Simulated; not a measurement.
## Ba₃NaIrO₆: field gradients at two levels of theory

Cell: a Materials Project structure (computed, not necessarily an observed phase).

Space group R-3c:H (No. 167); a = 10.2539, c = 12.0723 Å, γ = 120.00°.

```
site  Wyckoff  site symmetry       x       y       z
  Na       6a             32  0.0000  0.0000  0.2500
  Ba      18e             .2  0.9771  0.6667  0.4167
  Ir       6b            -3.  0.0000  0.0000  0.0000
   O      36f              1  0.1674  0.1502  0.5990
```

One atom of each set is listed; the run and its k-mesh use a cell of 22 atoms with edges of 7.16, 7.16, 7.16 Å.

First run. Level of theory: DFT, PBE, plane waves and PAW, scalar-relativistic, 420 eV cutoff, Γ-centred 5×5×5 k-points, Fermi–Dirac smearing 0.05 eV.

| site | V_zz (10²¹ V/m²) | η |
| --- | --- | --- |
| Na | -1.51 | 0.00 |
| Ba | -10.98 | 0.75 |
| Ir | -3.86 | 0.00 |
| O | 7.66 | 0.09 |

Second run. The same atoms and settings, except that the functional is r2SCAN and the cutoff is 500 eV.

Question: What does the second run give?

Answer: 

```csv
site,V_zz,η,change of V_zz
Na,-1.54,0.00,-0.03
Ba,-11.29,0.77,-0.31
Ir,-4.46,0.00,-0.60
O,7.77,0.09,+0.11
```

The largest change of V_zz is on Ir, from -3.86 to -4.46. In per cent, |V_zz| changes by +3 on Ba, +16 on Ir, +1 on O (all sites that start above 2).

The run finds no gap above 0.1 eV (a metal, or nearly one), so the gradients can move by 10 % or more with the k-mesh. Spin–orbit coupling is left out, which by the program's warning shifts gradients at and beside heavy atoms such as Ir by some per cent, and by up to a factor of two. Semilocal functionals can leave a metal where correlation in the d or f shell opens a gap in the real compound, and that would change the values at and beside Ir.
For the second run: The largest force is 0.4 eV/Å, so the atoms aren't at the calculated equilibrium and relaxing them would move these values.

Of two timed runs behind this (inputs of 22 atoms), the shorter took 76 s of wall time and the longer 2.4 min, on one thread of Intel Xeon Platinum 8259CL (Skylake/Cascade Lake). Launch command: `dft run input.yaml --threads 1 --pin off --max-ram 2560MiB --backend cpu --events-out ev --progress --plain --runs-dir out`. The hosts were shared with other jobs. The program was a development build.
